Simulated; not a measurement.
# NbAl3 (I4/mmm): further runs

One crystal, NbAl3, is run at these levels: PBEsol; tasks: relaxation of cell and atoms.

Everything below comes from runs of the program. Logs are shortened: lines on timing, memory, paths and dates and some standing lists are left out, and cuts for length are marked.

## (1) Starting point

The structure is tetragonal, space group I4/mmm (No. 139). The conventional cell has a = 3.834 Å, b = 3.834 Å, c = 8.585 Å, α = 90.00°, β = 90.00°, γ = 90.00°. Nb (site symmetry 4/mmm) has 12 Al at 2.71 to 2.88 Å as nearest neighbours. Al (site symmetry -4m2) is surrounded by 8 Al at 2.71 to 2.88 Å and 4 Nb at 2.88 Å. Al (site symmetry 4/mmm) is surrounded by 4 Nb at 2.71 Å and 8 Al at 2.88 Å.

The cell comes from a database or a generator and needn't be the stable form of this composition.

## (2) Relaxation of cell and atoms, PBEsol

input.yaml reads:

```yaml
crystal:
  lattice:
    - [-1.9169829227, 1.9169829227, 4.2924503537]
    - [1.9169829227, -1.9169829227, 4.2924503537]
    - [1.9169829227, 1.9169829227, -4.2924503537]
  atoms:
    - { symbol: Nb, position: [0.0, 0.0, 0.0] }
    - { symbol: Al, position: [0.25, 0.75, 0.5] }
    - { symbol: Al, position: [0.75, 0.25, 0.5] }
    - { symbol: Al, position: [0.5, 0.5, 0.0] }
hamiltonian:
  xc: pbesol
  pseudopotentials: { kind: paw }
kpoints:
  mp_grid: { grid: [10, 10, 10] }
scf:
  occupations: { method: fermi_dirac, width: 0.05 }
output:
  forces: true
  stress: true
  eigenvalues: true
  write_density: true
  write_potential: true
  elf: true
  volumetric_format: npy
relax:
  f_tol: 0.01
  max_steps: 40
  cell: { stress_tol: 0.05 }
```

Potentials or basis: built-in PAW.

On the command line:

```console
$ dft run input.yaml --threads 2 --pin off --max-ram 5632MiB --backend cpu --events-out ev --progress --plain --runs-dir out
```

Log:

```text
Warning: RAYON_NUM_THREADS=2 ignored (pool sized by the plan → 2); use --threads N
Engine: dft, aarch64-unknown-linux-gnu
Pseudopotentials: kind: paw
Pseudopotential: Nb, paw, valence charge 13, recommended cutoff 420 eV (normal), Nb.paw
Pseudopotential: Al, paw, valence charge 3, recommended cutoff 420 eV (normal), Al.paw
Functional definition: PBEsol
  exchange = pbesol_x
  correlation = pbesol_c
Crystal: 4 atoms, lattice volume = 63.096 Å³
Basis set: ecut = 420 eV, 1219 PW (Γ), exchange–correlation on 72×72×72 points (8 copies of the dense FFT grid, shifted against one another)
Bands: 15, of which v1, the nominal top of the filled ones, is band 11 counted from 1 (10 counted from 0)
Symmetry: 16 space group operations
Space group: I4/mmm (ITA 139), of the structure as read, at distance tolerance 4.0e-5 Å
k-points: 102 of 1000
Non-local potential: Nb, projectors of the file, l = 0: 3, l = 1: 2, l = 2: 2, l = 3: 1
Non-local potential: Al, projectors of the file, l = 0: 2, l = 1: 2, l = 2: 1
PAW form: soft (Blöchl's): semilocal exchange-correlation on the pseudo side does not see the compensation charge
PAW frozen core: Nb, regenerated for the run's functional, and the local potential with it (the file was generated under x = pbe(κ = 0.804, μ = 0.2195149727645171), c = pbe(β = 0.06672455060314922))
PAW frozen core: Al, regenerated for the run's functional, and the local potential with it (the file was generated under x = pbe(κ = 0.804, μ = 0.2195149727645171), c = pbe(β = 0.06672455060314922))
PAW one-centre angular grid: Nb, 590 points (default); XC on 64 Gauss nodes
PAW one-centre angular grid: Al, 110 points (default); XC on 64 Gauss nodes
Initial density: superposition of atomic densities (neutral atoms: chi_scale 0, normalization atom), corrected by the library's trained network
Initial wavefunctions: pseudopotential atomic-orbital guess
Functional: x = pbesol(κ = 0.804, μ = 0.12345679012345678), c = pbesol(β = 0.046)
SCF iter   1: F=—  HF=-6070.797926 eV  |F-HF|=—  |Δ(HF+E_count)|=         —  Δρ=3.10e-3  dr2=1.29e-2  ethr=1.77e-3  ⟨swp⟩=5.8  Hψ=9243  notcnv=0
preconditioner: auto → Kerker (q_TF=auto, 2.289 Å⁻¹)  [metal: Δε(μ)=0.070 eV  Ē_g=5.891 eV  σ=0.050 eV  W_gap=0.34  n_scr=10 (ndim 8)  ℏωp=17.5 eV  f_vac=0.000  D(μ)=0.48/eV (n_scr^D=0)]
SCF iter   2: F=—  HF=-6070.795846 eV  |F-HF|=—  |Δ(HF+E_count)|=   2.08e-3  Δρ=1.56e-3  dr2=2.23e-3  ethr=5.88e-5  ⟨swp⟩=1.0  Hψ=2350  notcnv=0
SCF iter   3: F=—  HF=-6070.795371 eV  |F-HF|=—  |Δ(HF+E_count)|=   4.75e-4  Δρ=5.64e-4  dr2=4.35e-4  ethr=1.01e-5  ⟨swp⟩=2.0  Hψ=2162  notcnv=0
SCF iter   4: F=—  HF=-6070.795245 eV  |F-HF|=—  |Δ(HF+E_count)|=   1.26e-4  Δρ=1.07e-4  dr2=7.50e-6  ethr=1.98e-6  ⟨swp⟩=2.0  Hψ=2130  notcnv=0
SCF iter   5: F=—  HF=-6070.795250 eV  |F-HF|=—  |Δ(HF+E_count)|=   4.56e-6  Δρ=1.54e-5  dr2=1.34e-7  ethr=3.41e-8  ⟨swp⟩=2.0  Hψ=2214  notcnv=0
SCF iter   6: F=-6070.795250 eV  HF=-6070.795250 eV  |F-HF|=1.55e-10  |Δ(HF+E_count)|=   1.46e-9  Δρ=1.83e-6  dr2=1.32e-9  ethr=4.55e-10  ⟨swp⟩=7.9  Hψ=9903  notcnv=0
SCF 1 converged in 6 iterations: F = -6070.795250 eV  dr2 = 1.32e-9
relax step   1: F+E_penalty+E_count = -6070.79524975 eV  Δ(F+E_penalty+E_count) = +0.000e0 eV  max|allowed force component| = 1.388e-17 eV/Å  Δτ_max = 0.0000 Å  P = -0.973 GPa  Ω = 63.096 Å³  (6 SCF iters, dr2 threshold 1.00e-7 eV, accepted)
Crystal: 4 atoms, lattice volume = 62.314 Å³
Basis set: ecut = 420 eV, 1203 PW (Γ), exchange–correlation on 72×72×72 points (8 copies of the dense FFT grid, shifted against one another)
Initial density: handed on by an earlier stage of this run
Initial wavefunctions: those handed on with the density
iter 1 solved again at ethr=5.17e-7 eV; its pass at ethr=3.10e-3 eV (dr2=1.14e-4 eV) is discarded
SCF iter   1: F=—  HF=-6070.796316 eV  |F-HF|=—  |Δ(HF+E_count)|=         —  Δρ=4.49e-4  dr2=1.13e-4  ethr=5.17e-7  ⟨swp⟩=2.0  Hψ=9826  notcnv=0
preconditioner: auto → Kerker (q_TF=auto, 2.294 Å⁻¹)  [metal: Δε(μ)=0.070 eV  Ē_g=5.960 eV  σ=0.050 eV  W_gap=0.33  n_scr=10 (ndim 8)  ℏωp=17.6 eV  f_vac=0.000  D(μ)=0.48/eV (n_scr^D=0)]
SCF iter   2: F=—  HF=-6070.796265 eV  |F-HF|=—  |Δ(HF+E_count)|=   5.11e-5  Δρ=2.66e-4  dr2=3.31e-5  ethr=5.16e-7  ⟨swp⟩=2.1  Hψ=1824  notcnv=0
SCF iter   3: F=—  HF=-6070.796248 eV  |F-HF|=—  |Δ(HF+E_count)|=   1.69e-5  Δρ=8.85e-5  dr2=4.98e-6  ethr=1.50e-7  ⟨swp⟩=1.0  Hψ=1551  notcnv=0
SCF iter   4: F=-6070.796246 eV  HF=-6070.796246 eV  |F-HF|=1.72e-7  |Δ(HF+E_count)|=   1.72e-6  Δρ=2.05e-5  dr2=2.88e-7  ethr=1.82e-9  ⟨swp⟩=6.1  Hψ=8790  notcnv=0
SCF 2 converged in 4 iterations: F = -6070.796246 eV  dr2 = 2.88e-7
relax step   2: F+E_penalty+E_count = -6070.79624573 eV  Δ(F+E_penalty+E_count) = -9.960e-4 eV  max|allowed force component| = 7.806e-18 eV/Å  Δτ_max = 0.0000 Å  P = +0.691 GPa  Ω = 62.314 Å³  energy of the carried Pulay correction = +2.575e-4 eV  (4 SCF iters, dr2 threshold 4.00e-7 eV, accepted)
Crystal: 4 atoms, lattice volume = 62.639 Å³
iter 1 solved again at ethr=1.28e-7 eV; its pass at ethr=3.10e-3 eV (dr2=2.81e-5 eV) is discarded
SCF iter   1: F=—  HF=-6070.796849 eV  |F-HF|=—  |Δ(HF+E_count)|=         —  Δρ=1.95e-4  dr2=2.99e-5  ethr=1.28e-7  ⟨swp⟩=2.0  Hψ=9622  notcnv=0
preconditioner: auto → Kerker (q_TF=auto, 2.292 Å⁻¹)  [metal: Δε(μ)=0.071 eV  Ē_g=5.935 eV  σ=0.050 eV  W_gap=0.34  n_scr=10 (ndim 8)  ℏωp=17.6 eV  f_vac=0.000  D(μ)=0.48/eV (n_scr^D=0)]
SCF iter   2: F=—  HF=-6070.796843 eV  |F-HF|=—  |Δ(HF+E_count)|=   6.32e-6  Δρ=1.11e-4  dr2=6.32e-6  ethr=1.28e-7  ⟨swp⟩=2.0  Hψ=1878  notcnv=0
SCF iter   3: F=—  HF=-6070.796840 eV  |F-HF|=—  |Δ(HF+E_count)|=   3.02e-6  Δρ=3.79e-5  dr2=9.97e-7  ethr=2.87e-8  ⟨swp⟩=2.0  Hψ=2311  notcnv=0
SCF iter   4: F=-6070.796840 eV  HF=-6070.796840 eV  |F-HF|=3.48e-8  |Δ(HF+E_count)|=   3.29e-7  Δρ=9.19e-6  dr2=5.73e-8  ethr=1.82e-9  ⟨swp⟩=7.7  Hψ=8467  notcnv=0
SCF 3 converged in 4 iterations: F = -6070.796840 eV  dr2 = 5.73e-8
relax step   3: F+E_penalty+E_count = -6070.79683978 eV  Δ(F+E_penalty+E_count) = -5.940e-4 eV  max|allowed force component| = 1.475e-17 eV/Å  Δτ_max = 0.0000 Å  P = -0.008 GPa  Ω = 62.639 Å³  energy of the carried Pulay correction = +1.498e-4 eV  (4 SCF iters, dr2 threshold 4.00e-7 eV, accepted)
Crystal: 4 atoms, lattice volume = 62.635 Å³
iter 1 solved again at ethr=1.90e-9 eV; its pass at ethr=3.10e-3 eV (dr2=4.18e-7 eV) is discarded
SCF iter   1: F=—  HF=-6070.796838 eV  |F-HF|=—  |Δ(HF+E_count)|=         —  Δρ=2.30e-5  dr2=5.99e-7  ethr=1.90e-9  ⟨swp⟩=2.0  Hψ=9521  notcnv=0
preconditioner: auto → Kerker (q_TF=auto, 2.292 Å⁻¹)  [metal: Δε(μ)=0.071 eV  Ē_g=5.936 eV  σ=0.050 eV  W_gap=0.34  n_scr=10 (ndim 8)  ℏωp=17.6 eV  f_vac=0.000  D(μ)=0.48/eV (n_scr^D=0)]
SCF iter   2: F=—  HF=-6070.796844 eV  |F-HF|=—  |Δ(HF+E_count)|=   5.86e-6  Δρ=1.26e-5  dr2=1.73e-7  ethr=1.90e-9  ⟨swp⟩=2.5  Hψ=2113  notcnv=0
SCF iter   3: F=—  HF=-6070.796843 eV  |F-HF|=—  |Δ(HF+E_count)|=   5.65e-8  Δρ=3.10e-6  dr2=1.77e-8  ethr=7.88e-10  ⟨swp⟩=2.6  Hψ=2497  notcnv=0
SCF iter   4: F=-6070.796843 eV  HF=-6070.796843 eV  |F-HF|=5.41e-10  |Δ(HF+E_count)|=   4.56e-9  Δρ=8.46e-7  dr2=7.25e-10  ethr=3.16e-11  ⟨swp⟩=6.0  Hψ=7182  notcnv=0
SCF 4 converged in 4 iterations: F = -6070.796843 eV  dr2 = 7.25e-10
relax step   4: F+E_penalty+E_count = -6070.79684347 eV  Δ(F+E_penalty+E_count) = -3.695e-6 eV  max|allowed force component| = 1.475e-17 eV/Å  Δτ_max = 0.0000 Å  P = -0.002 GPa  Ω = 62.635 Å³  energy of the carried Pulay correction = +1.511e-4 eV  (4 SCF iters, dr2 threshold 6.95e-9 eV, accepted)
Initial wavefunctions: pseudopotential atomic-orbital guess (no wavefunctions were taken with the density)
iter 1 solved again at ethr=5.05e-8 eV; its pass at ethr=3.10e-3 eV (dr2=1.11e-5 eV) is discarded
SCF iter   1: F=—  HF=-6070.796696 eV  |F-HF|=—  |Δ(HF+E_count)|=         —  Δρ=6.49e-6  dr2=3.72e-9  ethr=5.05e-8  ⟨swp⟩=2.9  Hψ=13040  notcnv=0
SCF iter   2: F=—  HF=-6070.796702 eV  |F-HF|=—  |Δ(HF+E_count)|=   6.08e-6  Δρ=3.39e-6  dr2=1.03e-9  ethr=1.69e-11  ⟨swp⟩=2.1  Hψ=2662  notcnv=0
SCF iter   3: F=—  HF=-6070.796702 eV  |F-HF|=—  |Δ(HF+E_count)|=   1.46e-9  Δρ=6.57e-7  dr2=1.11e-10  ethr=4.67e-12  ⟨swp⟩=2.4  Hψ=2115  notcnv=0
SCF iter   4: F=-6070.796702 eV  HF=-6070.796702 eV  |F-HF|=9.09e-12  |Δ(HF+E_count)|=  3.09e-11  Δρ=1.02e-7  dr2=1.18e-11  ethr=1.00e-12  ⟨swp⟩=5.2  Hψ=6334  notcnv=0
SCF 5 converged in 4 iterations: F = -6070.796702 eV  dr2 = 1.18e-11
relax step   5: F+E_penalty+E_count = -6070.79670207 eV  Δ(F+E_penalty+E_count) = +1.414e-4 eV  max|allowed force component| = 2.038e-17 eV/Å  Δτ_max = 0.0000 Å  P = -0.006 GPa  Ω = 62.635 Å³  stress off target by 1.19e-2 GPa  SCF on the basis re-selected at this cell (its energy is not comparable with the rows above)  (4 SCF iters)
basis re-selected at this cell: Δ(F+E_penalty+E_count) = +1.414e-4 eV, ΔP = -0.004 GPa vs the last step (what re-selecting the basis moved, of the pressure what is left beyond the Pulay correction that the steps carried, after the strain that the cell walked since its last selection, with what the two solves' SCF thresholds leave and, on support functions, any second-order correction that the steps lacked; it is no measure of the basis error at this ecutwfc). This SCF's stress stands 1.19e-2 GPa from its target on what of the cell is left free (relax.cell.stress_tol is 5.00e-2 GPa) and its largest allowed force component is 2.04e-17 eV/Å (relax.f_tol is 1.00e-2 eV/Å): within both
SCF converged after 4 iterations
Free energy (F): -6070.796702 eV
Harris-Foulkes:  -6070.796702 eV  (|F-HF|=9.09e-12)
Internal energy: -6070.792439 eV  (E = F + TS)
E sigma→0 (E₀):  -6070.794571 eV
Entropy (-TS):   -0.004263 eV (-1.066 meV/atom)
Fermi energy:    11.396412 eV
--- Per-component energies (eV) ---
  E_band       = -94.139692
  E_kinetic    = 467.314563
  E_local      = -1112.248068  (includes V_loc(G=0)·N_el)
  E_nonlocal   = 153.839340
  E_hartree    = 409.826475
  E_xc         = -294.514207
  E_vxc        = -302.360577  (∫ρ·V_xc dr)
  E_paw        = -4382.846148  (= ΣΔE_a)
  E_vpaw       = -120.337885  (= ΣTr[D̂ρ^β])
  E_aug_tail   = -0.000002  (compensation charges beyond the density's cutoff)
  E_ewald      = -1312.410520
  E_core_change = 0.246126  (= ΣΔE_core)
  E_smearing   = -0.004263  (= −TS)
  E_closure    = -0.000000  (closes the sum)
  Σ components = -6070.796702   (vs F -6070.796702, Δ=0.00e0)
--- Forces (eV/Å), atoms counted from 1 ---
  atom   1  Nb    -0.00000000    -0.00000000     0.00000000
  atom   2  Al    -0.00000000     0.00000000    -0.00000000
  atom   3  Al     0.00000000     0.00000000     0.00000000
  atom   4  Al     0.00000000     0.00000000    -0.00000000
  max |Σ_I F_I| component: 5.03e-17 eV/Å
--- Stress (GPa, compression-positive) ---
       -0.011893       0.000000       0.000000
        0.000000      -0.011893       0.000000
        0.000000       0.000000       0.004630
  P = ⅓ Tr σ = -0.0064 GPa (-0.064 kbar)
--- Band table (eV; the first three rows and the last of 102) ---
  k-point 0: bands = ["-43.0022", "-19.2158", "-19.2158", "-19.0655", "0.9454", "7.5644", "8.5714", "8.6781", "9.3008", "9.3008", "11.4592", "13.0459", "13.0459", "13.3280", "13.6415"]
  k-point 1: bands = ["-43.0016", "-19.2228", "-19.2216", "-19.0645", "1.1672", "7.7632", "8.1223", "8.6403", "8.7481", "9.8113", "10.5839", "13.2527", "13.2612", "13.3006", "14.0594"]
  k-point 2: bands = ["-43.0000", "-19.2402", "-19.2368", "-19.0618", "1.8126", "7.6512", "7.7732", "8.2392", "8.5913", "9.1981", "10.1903", "13.0673", "13.5323", "13.6017", "15.0197"]
  k-point 101: bands = ["-43.0020", "-19.2166", "-19.2166", "-19.0745", "2.7566", "3.3622", "8.1553", "10.3150", "10.3150", "10.3761", "11.2952", "11.2952", "11.6225", "14.4405", "16.7897"]
--- Relaxed structure (4 steps of the walk, 4 accepted, 1 SCFs on fresh bases) ---
  F+E_penalty+E_count = -6070.79670207 eV   max|allowed force component| = 2.038e-17 eV/Å   (the final SCF, on the basis selected at the relaxed cell)
  cell:  # Å, volume = 62.6355 Å³
    - [-1.9117633705774175, 1.9117633705774175, 4.284419821447593]
    - [1.9117633705774175, -1.9117633705774175, 4.284419821447593]
    - [1.9117633705774175, 1.9117633705774175, -4.284419821447593]
  atoms:
    - { symbol: Nb, position: [7.067918231343751e-35, -1.6784437011251788e-36, 6.205586231079445e-35] }
    - { symbol: Al, position: [0.25, 0.75, 0.49999999999999994] }
    - { symbol: Al, position: [0.75, 0.25, 0.49999999999999994] }
    - { symbol: Al, position: [0.5, 0.5, 8.246793530517596e-35] }
```

Wall time 18 s (2 threads of Arm Neoverse V1, shared host); peak memory 0.42 GiB.

What came out:

```yaml
Free_energy: -6070.7967 eV
Relaxed_volume: 15.66 Å³/atom
Relaxed_cell: a = 5.066 Å, b = 5.066 Å, c = 5.066 Å, α = 135.66°, β = 135.66°, γ = 64.51°
Space_group_after_relaxing_to_0.05_Å: I4/mmm (No. 139)
Energy_gained_by_relaxing: 0.4 meV/atom
Ionic_steps: 5
Pressure_after_relaxing: 0.0 GPa
Band_gap_on_the_k_mesh: none (metal or under the smearing width)
```

Step by step:
| step | energy change (eV) | largest force (eV/Å) | volume (Å³) |
| --- | --- | --- | --- |
| 1 | 0.0000 | 0.0000 | 63.10 |
| 2 | -0.0010 | 0.0000 | 62.31 |
| 3 | -0.0016 | 0.0000 | 62.64 |
| 4 | -0.0016 | 0.0000 | 62.64 |
| 5 | -0.0015 | 0.0000 | 62.64 |

Final structure:
```cif
data_structure
_symmetry_space_group_name_H-M 'P 1'
_symmetry_Int_Tables_number 1
_cell_length_a 5.0662
_cell_length_b 5.0662
_cell_length_c 5.0662
_cell_angle_alpha 135.660
_cell_angle_beta 135.660
_cell_angle_gamma 64.507
_cell_volume 62.64
loop_
_atom_site_label
_atom_site_type_symbol
_atom_site_fract_x
_atom_site_fract_y
_atom_site_fract_z
_atom_site_occupancy
Nb1 Nb 0.00000 0.00000 0.00000 1
Al1 Al 0.25000 0.75000 0.50000 1
Al2 Al 0.75000 0.25000 0.50000 1
Al3 Al 0.50000 0.50000 0.00000 1
```

Caveat: the plane-wave basis is chosen anew once the cell has moved, so the energies of steps on either side of that aren't comparable; the PAW data sets come from PBE, with cores solved anew for the run's functional, which leaves a small shift of forces and pressure.

## (3) Relaxation of cell and atoms, PBEsol, target pressure 2 GPa, at which the enthalpy is minimised

input.yaml: that of step 2 with these lines changed.

```diff
@@ -21,6 +21,2 @@
   eigenvalues: true
-  write_density: true
-  write_potential: true
-  elf: true
-  volumetric_format: npy
 relax:
@@ -28,2 +24,2 @@
   max_steps: 40
-  cell: { stress_tol: 0.05 }
+  cell: { stress_tol: 0.05, p_target: 2.0 }
```

Potentials or basis: built-in PAW.

On the command line:

```console
$ dft run input.yaml --threads 2 --pin off --max-ram 5632MiB --backend cpu --events-out ev --progress --plain --runs-dir out
```

Log:

```text
Warning: RAYON_NUM_THREADS=2 ignored (pool sized by the plan → 2); use --threads N
Engine: dft, aarch64-unknown-linux-gnu
Pseudopotentials: kind: paw
Pseudopotential: Nb, paw, valence charge 13, recommended cutoff 420 eV (normal), Nb.paw
Pseudopotential: Al, paw, valence charge 3, recommended cutoff 420 eV (normal), Al.paw
Functional definition: PBEsol
  exchange = pbesol_x
  correlation = pbesol_c
Crystal: 4 atoms, lattice volume = 63.096 Å³
Basis set: ecut = 420 eV, 1219 PW (Γ), exchange–correlation on 72×72×72 points (8 copies of the dense FFT grid, shifted against one another)
Bands: 15, of which v1, the nominal top of the filled ones, is band 11 counted from 1 (10 counted from 0)
Symmetry: 16 space group operations
Space group: I4/mmm (ITA 139), of the structure as read, at distance tolerance 4.0e-5 Å
k-points: 102 of 1000
Non-local potential: Nb, projectors of the file, l = 0: 3, l = 1: 2, l = 2: 2, l = 3: 1
Non-local potential: Al, projectors of the file, l = 0: 2, l = 1: 2, l = 2: 1
PAW form: soft (Blöchl's): semilocal exchange-correlation on the pseudo side does not see the compensation charge
PAW frozen core: Nb, regenerated for the run's functional, and the local potential with it (the file was generated under x = pbe(κ = 0.804, μ = 0.2195149727645171), c = pbe(β = 0.06672455060314922))
PAW frozen core: Al, regenerated for the run's functional, and the local potential with it (the file was generated under x = pbe(κ = 0.804, μ = 0.2195149727645171), c = pbe(β = 0.06672455060314922))
PAW one-centre angular grid: Nb, 590 points (default); XC on 64 Gauss nodes
PAW one-centre angular grid: Al, 110 points (default); XC on 64 Gauss nodes
Initial density: superposition of atomic densities (neutral atoms: chi_scale 0, normalization atom), corrected by the library's trained network
[... 73 lines left out ...]
  E_ewald      = -1318.797888
  E_core_change = 0.246126  (= ΣΔE_core)
  E_smearing   = -0.004115  (= −TS)
  E_closure    = -0.000000  (closes the sum)
  Σ components = -6070.791210   (vs F -6070.791210, Δ=0.00e0)
--- Forces (eV/Å), atoms counted from 1 ---
  atom   1  Nb     0.00000000     0.00000000     0.00000000
  atom   2  Al    -0.00000000    -0.00000000     0.00000000
  atom   3  Al     0.00000000    -0.00000000     0.00000000
  atom   4  Al    -0.00000000    -0.00000000     0.00000000
  max |Σ_I F_I| component: 1.21e-17 eV/Å
--- Stress (GPa, compression-positive) ---
        1.975603       0.000000       0.000000
        0.000000       1.975603      -0.000000
        0.000000       0.000000       1.992043
  P = ⅓ Tr σ = 1.9811 GPa (19.811 kbar)
--- Band table (eV; the first three rows and the last of 102) ---
  k-point 0: bands = ["-42.7703", "-18.9913", "-18.9913", "-18.8420", "1.0591", "7.7318", "8.7447", "8.8229", "9.4643", "9.4643", "11.6522", "13.2676", "13.2676", "13.5976", "13.8422"]
  k-point 1: bands = ["-42.7696", "-18.9988", "-18.9975", "-18.8409", "1.2835", "7.9331", "8.2787", "8.7894", "8.9140", "9.9967", "10.7692", "13.4653", "13.4771", "13.5293", "14.3321"]
  k-point 2: bands = ["-42.7680", "-19.0172", "-19.0136", "-18.8381", "1.9361", "7.7974", "7.9372", "8.4187", "8.7506", "9.3659", "10.3895", "13.2749", "13.7668", "13.8348", "15.3048"]
  k-point 101: bands = ["-42.7701", "-18.9921", "-18.9921", "-18.8519", "2.8938", "3.5001", "8.3034", "10.5085", "10.5085", "10.5533", "11.4802", "11.4802", "11.8207", "14.6547", "17.0391"]
--- Relaxed structure (4 steps of the walk, 4 accepted, 1 SCFs on fresh bases) ---
  F+E_penalty+E_count = -6070.79121046 eV   max|allowed force component| = 5.638e-18 eV/Å   (the final SCF, on the basis selected at the relaxed cell)
  cell:  # Å, volume = 61.7340 Å³
    - [-1.9028446739550295, 1.9028446739550295, 4.262436150466096]
    - [1.9028446739550295, -1.9028446739550295, 4.262436150466096]
    - [1.9028446739550295, 1.9028446739550295, -4.262436150466096]
  atoms:
    - { symbol: Nb, position: [6.57766640086255e-35, 3.921402173453264e-34, 4.225133479052045e-34] }
    - { symbol: Al, position: [0.25, 0.75, 0.5] }
    - { symbol: Al, position: [0.75, 0.25, 0.5] }
    - { symbol: Al, position: [0.5, 0.5, -3.0851311922227605e-34] }
```

It took 17 s on 2 threads of Arm Neoverse V1, shared host; peak memory 0.41 GiB.

Results:

```yaml
Free_energy: -6070.7912 eV
Relaxed_volume: 15.43 Å³/atom
Relaxed_cell: a = 5.041 Å, b = 5.041 Å, c = 5.041 Å, α = 135.64°, β = 135.64°, γ = 64.53°
Space_group_after_relaxing_to_0.05_Å: I4/mmm (No. 139)
Energy_change_on_relaxing_the_enthalpy_is_what_falls: +1.0 meV/atom
Ionic_steps: 5
Pressure_after_relaxing: 2.0 GPa
Band_gap_on_the_k_mesh: none (metal or under the smearing width)
```

Step by step:
```tsv
step	energy change (eV)	largest force (eV/Å)	volume (Å³)
1	0.0000	0.0000	63.10
2	0.0254	0.0000	60.67
3	0.0033	0.0000	61.76
4	0.0036	0.0000	61.73
5	0.0040	0.0000	61.73
```

Final structure:
```yaml
crystal:
  lattice:
    - [-1.90284, 1.90284, 4.26244]
    - [1.90284, -1.90284, 4.26244]
    - [1.90284, 1.90284, -4.26244]
  atoms:
    - { symbol: Nb, position: [0.00000, 0.00000, 0.00000] }
    - { symbol: Al, position: [0.25000, 0.75000, 0.50000] }
    - { symbol: Al, position: [0.75000, 0.25000, 0.50000] }
    - { symbol: Al, position: [0.50000, 0.50000, 0.00000] }
```

Caveat: the plane-wave basis is chosen anew once the cell has moved, so the energies of steps on either side of that aren't comparable; the PAW data sets come from PBE, with cores solved anew for the run's functional, which leaves a small shift of forces and pressure.
